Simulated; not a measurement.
# Zr2Au: further runs on the relaxed cell

The task here is to estimate one member of a computed series from the others.

Computed with an electronic-structure code (DFT PBE, scalar-relativistic, plane waves, PAW, unless a step's input says otherwise).

1 further run of the same task is left out (set aside as unsound or not needed).

## Starting point

It takes space group I4/mmm (No. 139, tetragonal). The conventional cell has a = 3.309 Å, b = 3.309 Å, c = 11.685 Å, α = 90.00°, β = 90.00°, γ = 90.00°. Around Zr (site symmetry 4mm) lie 4 Au at 3.00 Å and 8 Zr at 3.14 to 3.31 Å. Au (site symmetry 4/mmm) has 8 Zr at 3.00 Å and 4 Au at 3.31 Å as nearest neighbours.

Structure file:

```
CELL_PARAMETERS angstrom
-1.65427 1.65427 5.84244
1.65427 -1.65427 5.84244
1.65427 1.65427 -5.84244
ATOMIC_POSITIONS crystal
Zr 0.33959 0.33959 0.00000
Zr 0.66041 0.66041 0.00000
Au 0.00000 0.00000 0.00000
```

This cell was relaxed beforehand with the same method: volume 21.32 Å³/atom, gap on the mesh none (metal).

Set-up of the first run:

The input, input.yaml:

```yaml
crystal:
  lattice:
    - [-1.6375587113, 1.6375587113, 5.7834175727]
    - [1.6375587113, -1.6375587113, 5.7834175727]
    - [1.6375587113, 1.6375587113, -5.7834175727]
  atoms:
    - { symbol: Zr, position: [0.3395919676, 0.3395919676, 0.0] }
    - { symbol: Zr, position: [0.6604080324, 0.6604080324, 0.0] }
    - { symbol: Au, position: [0.0, 0.0, 0.0] }
basis:
  ecutwfc: 420
kpoints:
  mp_grid: { grid: [18, 18, 18] }
hamiltonian:
  xc: pbe
scf:
  occupations: { method: gaussian, width: 0.1 }
output:
  forces: true
  stress: true
  eigenvalues: true
relax:
  adjacent_minimum: "off"
  f_tol: 0.01
  max_steps: 30
  cell: { stress_tol: 0.1, fix: [volume] }
```

On the command line:

```
> dft run input.yaml --threads 1 --pin off --max-ram 2560MiB --backend cpu --events-out ev --progress --plain --runs-dir out
```

Steps of the session up to this table: The cell scaled to 0.97 of its volume; The cell scaled to 1.03 of its volume; The cell scaled to 0.94 of its volume; The cell scaled to 1.06 of its volume; Volume × 0.91; Point at V/V0 = 1.10; Volume × 0.88.

One of the session's tables, all rows but one given; the rest of the session is left out.

It belongs to the step «Energy against volume». 

| volume (Å³/atom) | energy above the lowest point (meV/atom) | pressure (GPa) |
| --- | --- | --- |
| 18.760 | 143.5 | 19.92 |
| 19.399 | 76.4 | 13.79 |
| 20.039 | 32.2 | 8.49 |
| 20.678 | 7.6 | 3.92 |
| 21.318 | 0.0 | 0.01 |
| 21.957 | 6.8 | -3.34 |
| 22.597 | ? | ? |
| 23.450 | 67.7 | -9.35 |

Estimate the missing values for volume (Å³/atom) = 22.597.

Worked estimate for «energy above the lowest point (meV/atom)». A straight line through the neighbours (21.957, 6.8) and (23.450, 67.7) gives 6.8 + (67.7 − 6.8) × (22.597 − 21.957) / (23.450 − 21.957) = 32.9; a parabola fitted to 3 rows on both sides gives 25.2.

As computed: energy above the lowest point (meV/atom): 26.0; pressure (GPa): -6.20. In «energy above the lowest point (meV/atom)» the line misses by +6.9 and the parabola by -0.8.

Wall times with 3 atoms in the input, where recorded: PBE fixed-volume relaxation (7 runs), 59 s to 2.9 min each on one thread (processor not recorded); PBE cell relaxation, 5.1 min on one thread of Arm Neoverse V2. Each time covers all that its run computed. Some hosts were shared, so the times are rough. The program was a development build.
